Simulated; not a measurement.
## Settings compared: SrAg$_{2}$

The input file (plane waves):

```yaml
crystal:
  lattice:
    - [-2.401814, 3.844299, 4.120031]
    - [4.803628, 0.0, 0.0]
    - [2.401814, 3.844299, -4.120031]
  atoms:
    - { symbol: Sr, position: [0.3, 0.05, 0.2] }
    - { symbol: Sr, position: [0.7, 0.95, 0.8] }
    - { symbol: Ag, position: [0.89, 0.34, 0.21] }
    - { symbol: Ag, position: [0.29, 0.34, 0.61] }
    - { symbol: Ag, position: [0.11, 0.66, 0.79] }
    - { symbol: Ag, position: [0.71, 0.66, 0.39] }
  symmetry: { tolerance: 0.0003 }
kpoints:
  mp_grid: { grid: [4, 4, 4], shift: [0, 0, 0] }
magnetization:
  spin_polarized: false
scf:
  occupations: { method: gaussian, width: 0.0859 }
hamiltonian:
  pseudopotentials: { kind: paw }
  xc: r2scan
basis:
  ecutwfc: 500
output:
  forces: true
  stress: true
  eigenvalues: true
  write_density: true
  write_potential: true
  elf: true
  volumetric_format: npy
```

The command:

```bash
dft run input.yaml --threads 1 --pin off --max-ram 2560MiB --backend cpu --events-out ev --progress --plain --runs-dir out
```

Origin of the cell: a database entry, scaled a little.

Output of this run (shortened):

```
Pseudopotentials: kind: paw
Pseudopotential: Sr, paw, valence charge 10, recommended cutoff 500 eV (meta_gga), Sr.paw
Pseudopotential: Ag, paw, valence charge 19, recommended cutoff 500 eV (meta_gga), Ag.paw
Functional definition: r2SCAN
  exchange = r2scan_x(k0 = k0, k1 = k1, a1 = a1)
  correlation = r2scan_c
Crystal: 6 atoms, lattice volume = 152.166 Å³
Basis set: ecut = 500 eV, 3833 PW (Γ), exchange–correlation on 180×144×180 points (64 copies of the dense FFT grid, shifted against one another)
Bands: 58, of which v1, the nominal top of the filled ones, is band 48 counted from 1 (47 counted from 0)
Symmetry: 8 space group operations
Space group: Imma (ITA 74), of the structure as read, at distance tolerance 1.6e-3 Å
[… 7 lines left out …]
Initial density: superposition of atomic densities (neutral atoms: chi_scale 0, normalization atom), corrected by the library's trained network
Functional: x = r2scan, c = r2scan; τ floored in thin density (d = 2e-4 eV/Å³)
SCF iter   1: F=—  HF=-37527.600915 eV  Δρ=7.08e-3  dr2=1.05e-1  dr2_τ=1.44e-2  defer=6
SCF iter   2: F=—  HF=-37527.698323 eV  Δρ=3.70e-3  dr2=1.65e-2  dr2_τ=1.95e-3  defer=75
SCF iter   3: F=—  HF=-37527.698307 eV  Δρ=1.59e-3  dr2=5.73e-3  dr2_τ=1.72e-4  defer=75
SCF iter   4: F=—  HF=-37527.698233 eV  Δρ=3.80e-4  dr2=2.09e-4  dr2_τ=1.12e-5  defer=75
SCF iter   5: F=—  HF=-37527.698324 eV  Δρ=9.24e-5  dr2=1.59e-5  dr2_τ=1.07e-6  defer=75
SCF iter   6: F=—  HF=-37527.698369 eV  Δρ=1.83e-5  dr2=5.68e-7  dr2_τ=8.11e-8  defer=75
SCF iter   7: F=-37527.698369 eV  HF=-37527.698369 eV  Δρ=5.73e-6  dr2=5.23e-8  dr2_τ=3.80e-9
SCF 1 converged in 7 iterations: F = -37527.698369 eV  dr2 = 5.23e-8
SCF converged after 7 iterations
Free energy (F): -37527.698369 eV
Harris-Foulkes:  -37527.698369 eV  (|F-HF|=3.35e-8)
Internal energy: -37527.690733 eV  (E = F + TS)
E sigma→0 (E₀):  -37527.694551 eV
Entropy (-TS):   -0.007636 eV (-1.273 meV/atom)
Fermi energy:    11.652483 eV
--- Per-component energies (eV) ---
  E_band       = -1611.250194
  E_kinetic    = 2603.618324
  E_local      = -13726.199693  (includes V_loc(G=0)·N_el)
  E_nonlocal   = 723.490106
  E_hartree    = 5945.583662
  E_xc         = -1040.603534
  E_vxc        = -1409.584459  (∫ρ·V_xc dr)
  E_paw        = -21118.693668  (= ΣΔE_a)
  E_vpaw       = -1790.520880  (= ΣTr[D̂ρ^β])
  E_aug_tail   = 0.000253  (compensation charges beyond the density's cutoff)
  E_vtau       = 96.791832  (kinetic-family band-sum trace: ∫τ·v_τ [+ j·A + Jᵃ·Aᵃ] dr)
  E_ewald      = -10912.556867
  E_core_change = -2.329316  (= ΣΔE_core)
  E_smearing   = -0.007636  (= −TS)
  Σ components = -37527.698369   (vs F -37527.698369, Δ=0.00e0)
--- Forces (eV/Å), atoms counted from 1 ---
  atom   1  Sr     0.000000     0.000000    -0.226139
  atom   2  Sr     0.000000     0.000000     0.226139
  atom   3  Ag     0.000000     0.158855    -0.192116
  atom   4  Ag     0.000000    -0.158855    -0.192116
  atom   5  Ag     0.000000    -0.158855     0.192116
  atom   6  Ag     0.000000     0.158855     0.192116
  max |Σ_I F_I| component: 5.55e-17 eV/Å
--- Stress (GPa, compression-positive) ---
        0.247500       0.000000       0.000000
        0.000000      -0.044059       0.000000
        0.000000       0.000000       0.668297
  P = ⅓ Tr σ = 0.2906 GPa (2.906 kbar)
```

The same input was run again with these changes:

1. `hamiltonian.xc` r2scan → revpbe; `hamiltonian.hubbard` default → { sites: [{ species: Ag, l: d, u_eff: 6.0 }], double_counting: amf }; `kpoints.mp_grid.grid` [4, 4, 4] → [6, 6, 6]
2. `basis.ecutwfc` 500 → "33.1 Ry"
3. `scf.occupations.method` gaussian → fermi_dirac; `scf.occupations.width` 0.0859 → 0.2; `accuracy` default → low
4. `scf.mixing` default → { algorithm: anderson, beta: 0.001, ndim: 1 }; `scf.max_iter` default → 75

```csv
run,end,SCF iterations,P (GPa),max force component (eV/Å),moment (μB),ΔE(σ→0) (meV/atom)
base,converged,7,0.29,0.226,–,0
1,converged,10,3.44,0.202,–,–
2,converged,7,0.29,0.226,–,1.67
3,converged,8,0.39,0.218,–,0.79
4,converged,37,0.29,0.226,–,0.00
```

Energies are compared only where functional, datasets, charge and starting cell are the same.

Not properties of the system: run 3 (too coarse or loose: `scf.occupations.width` = 0.2, `accuracy` = low).

Caveats of the base run: the k mesh is coarse if the cell is a metal.

Run 1: forces of this functional can be a tenth off on datasets made under PBE.
Run 2: the cutoff lies below the datasets' advice.
Run 3: wide smearing.

The base run ran for 30 s on 1 thread of Arm Neoverse V1, on a shared host, peak memory 0.75 GiB, from the program's own first density.
